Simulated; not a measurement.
A 2-atom cell of MgTe from a materials database was relaxed with r2SCAN, strained in 2 ways (changes of length per length), its atoms relaxed again with r2SCAN, and run with PBE in a PAW code. Calculated for a static, non-magnetic cell.

Uniaxial +5.48 % along x, other directions held. Input:
```yaml
crystal:
  lattice:
    - [0.0, 3.2331198836, 3.2331198836]
    - [3.4102948532, 0.0, 3.2331198836]
    - [3.4102948532, 3.2331198836, 0.0]
  atoms:
    - { symbol: Mg, position: [0.0, 0.0, 0.0] }
    - { symbol: Te, position: [0.75, 0.75, 0.75] }
kpoints:
  mp_grid: { grid: [8, 8, 8] }
  band_path:
    path:
      - [0.0, 0.0, 0.0]
      - [-0.5, -0.5, 0.0]
      - [-0.375, -0.375, 0.25]
      - [-0.375, 0.0, 0.375]
      - [0.0, 0.0, 0.5]
      - [-0.5, -0.25, 0.25]
    npoints: 1
hamiltonian:
  xc: pbe
scf:
  occupations: { method: fermi_dirac, width: 0.02 }
  n_extra_bands: 4
output:
  forces: true
  stress: true
  eigenvalues: true
```

Main results, then levels in eV from the Fermi energy at the points of the path (names of the unstrained zone, bands numbered from 0):
```
Crystal: 2 atoms, lattice volume = 71.296 Å³
Basis set: ecut = 420 eV, 1387 PW (Γ)
Symmetry: 8 space group operations
Space group: I-4m2 (ITA 119)
k-points: 59 of 512 (time reversal used)
Free energy (F): -8905.508051 eV
Fermi energy:    4.923271 eV
--- Stress (GPa, compression-positive) ---
       -1.753642       0.000000       0.000000
        0.000000      -0.777567       0.000000
        0.000000       0.000000      -0.777567
  P = ⅓ Tr σ = -1.1029 GPa (-11.029 kbar)
```
```tsv
point	band_8	band_9	band_10	band_11	band_12	band_13	band_14	band_15
Γ	-36.157	-11.127	-1.227	-1.069	-1.069	1.046	4.271	4.281
X	-36.157	-10.413	-3.921	-2.296	-2.270	1.763	2.277	7.732
U	-36.157	-10.435	-3.720	-2.905	-2.075	2.283	3.837	6.283
K	-36.157	-10.435	-3.720	-2.905	-2.075	2.283	3.837	6.283
L	-36.157	-10.611	-4.133	-1.642	-1.378	1.932	4.236	4.552
W	-36.157	-10.410	-3.637	-2.845	-2.454	3.253	4.025	4.611
```

The PBE gap is direct at Γ: 2.12 eV. With the atoms held, the mean pressure is -1.10 GPa (compression positive).

Isotropic -5.87 % on every length. These blocks change:
```yaml
crystal:
  lattice:
    - [0.0, 3.0433357464, 3.0433357464]
    - [3.0433357464, 0.0, 3.0433357464]
    - [3.0433357464, 3.0433357464, 0.0]
  atoms:
    - { symbol: Mg, position: [0.0, 0.0, 0.0] }
    - { symbol: Te, position: [0.75, 0.75, 0.75] }
kpoints:
  mp_grid: { grid: [8, 8, 8] }
  band_path:
    path:
      - [0.0, 0.0, 0.0]
      - [-0.5, -0.5, 0.0]
      - [-0.375, -0.375, 0.25]
      - [-0.375, 0.0, 0.375]
      - [0.0, 0.0, 0.5]
      - [-0.5, -0.25, 0.25]
      - [0.0, 0.5, 0.5]
    npoints: 1
```

```
Crystal: 2 atoms, lattice volume = 56.374 Å³
Basis set: ecut = 420 eV, 1067 PW (Γ)
Symmetry: 24 space group operations
Space group: F-43m (ITA 216)
k-points: 29 of 512 (time reversal used)
Free energy (F): -8905.181657 eV
Fermi energy:    7.469611 eV
--- Stress (GPa, compression-positive) ---
       10.355844       0.000000       0.000000
        0.000000      10.355844       0.000000
        0.000000       0.000000      10.355844
  P = ⅓ Tr σ = 10.3558 GPa (103.558 kbar)
```
```tsv
point	band_8	band_9	band_10	band_11	band_12	band_13	band_14	band_15
Γ	-36.456	-12.172	-1.272	-1.272	-1.272	2.009	4.456	4.456
X	-36.455	-10.986	-4.930	-2.760	-2.760	1.270	2.302	9.363
U	-36.456	-11.005	-4.600	-3.772	-2.474	2.052	4.303	7.248
K	-36.456	-11.005	-4.600	-3.772	-2.474	2.052	4.303	7.248
L	-36.456	-11.293	-5.203	-1.786	-1.786	2.399	4.350	4.350
W	-36.456	-10.974	-4.431	-3.703	-3.149	3.316	5.178	5.293
(0,1/2,1/2)	-36.455	-10.986	-4.930	-2.760	-2.760	1.270	2.302	9.363
```

The PBE gap is indirect, 2.54 eV (Γ to X), below the direct gap of 3.28 eV at Γ. The mean pressure is +10.36 GPa (compression positive), so PBE would enlarge the cell's volume.

Spin-orbit coupling is left out, which matters wherever the heavy atoms make up the band edges.

Run times: of two timed runs behind this (PBE single point; inputs of 2 atoms), the shorter needed 1.1 s of wall time and the longer 2.4 s, on 4 threads of Arm Neoverse V1. Launch command: `dft run input.yaml --threads 4 --pin off --max-ram 5529MiB --backend cpu --events-out ev --progress --plain --runs-dir out`. The hosts were shared with other jobs. The program was a development build.
